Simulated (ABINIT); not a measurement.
**TiSe2: band structure with AM05**

TiSe2:

```
Se Ti
1.0
     3.53600    0.00000    0.00000
    -1.76800    3.06227    0.00000
     0.00000    0.00000    6.00400
Se Ti
2 1
Direct
  0.66667 0.33333 0.74480
  0.33333 0.66667 0.25520
  0.00000 0.00000 0.00000
```

| Quantity | Value |
| --- | --- |
| Program | ABINIT 10.8.3 (patched build) |
| Task | band structure |
| Functional | AM05 |
| Potentials or basis | JTH PAW PBE v2.0 |
| Cutoff | 408 eV |
| k mesh | 9 × 9 × 5 |
| Occupations | fermi-dirac, width 0.05 eV |
| Spin | no spin polarisation |
| Fine-grid cutoff | 816.342 eV |
| Exchange and correlation inside the PAW spheres | full angular mesh (pawxcdev 0, this build's default; the released program takes 1) |

```
Pressure                                              : -2.0 GPa
Largest force                                         : 0.153 eV/Å
Band gap on the k mesh                                : none (metal or under the smearing width)
Valence electrons inside the program's atomic spheres : Se 3.97; Ti 10.12
```

Forces on the atoms (eV/Å):
```
Se   0.000  0.000  0.153
Se   0.000  0.000 -0.153
Ti   0.000  0.000  0.000
```

Stress tensor (GPa, compression positive):
```
-2.58  0.00  0.00
 0.00 -2.58  0.00
 0.00  0.00 -0.75
```

Levels at the corners of the path, in eV from the Fermi level:
```csv
point,band 9,band 10,band 11,band 12,band 13,band 14,band 15,band 16
Γ,-2.28,0.21,0.47,0.47,0.51,0.51,0.65,3.36
M,-2.75,-2.69,-2.25,-1.36,0.09,1.38,1.76,3.25
K,-3.95,-2.56,-2.56,-2.36,1.11,1.65,1.65,2.63
Γ,-2.28,0.21,0.47,0.47,0.51,0.51,0.65,3.36
A,-2.23,-2.23,0.29,0.29,0.46,0.46,1.22,3.69
L,-2.69,-2.46,-1.19,-0.96,-0.17,1.37,1.73,3.14
H,-3.80,-3.11,-2.05,-2.05,1.12,1.28,1.28,3.46
A,-2.23,-2.23,0.29,0.29,0.46,0.46,1.22,3.69
```

Run time: 90 s on 1 thread of Arm Neoverse V1, with other jobs on the host, peak memory 0.16 GiB.

Caveat: the PAW data sets were made with another functional, which shifts forces and pressure a little; this functional lacks dispersion, which binds the layers, so the pressure and a relaxed spacing across them are unreliable.
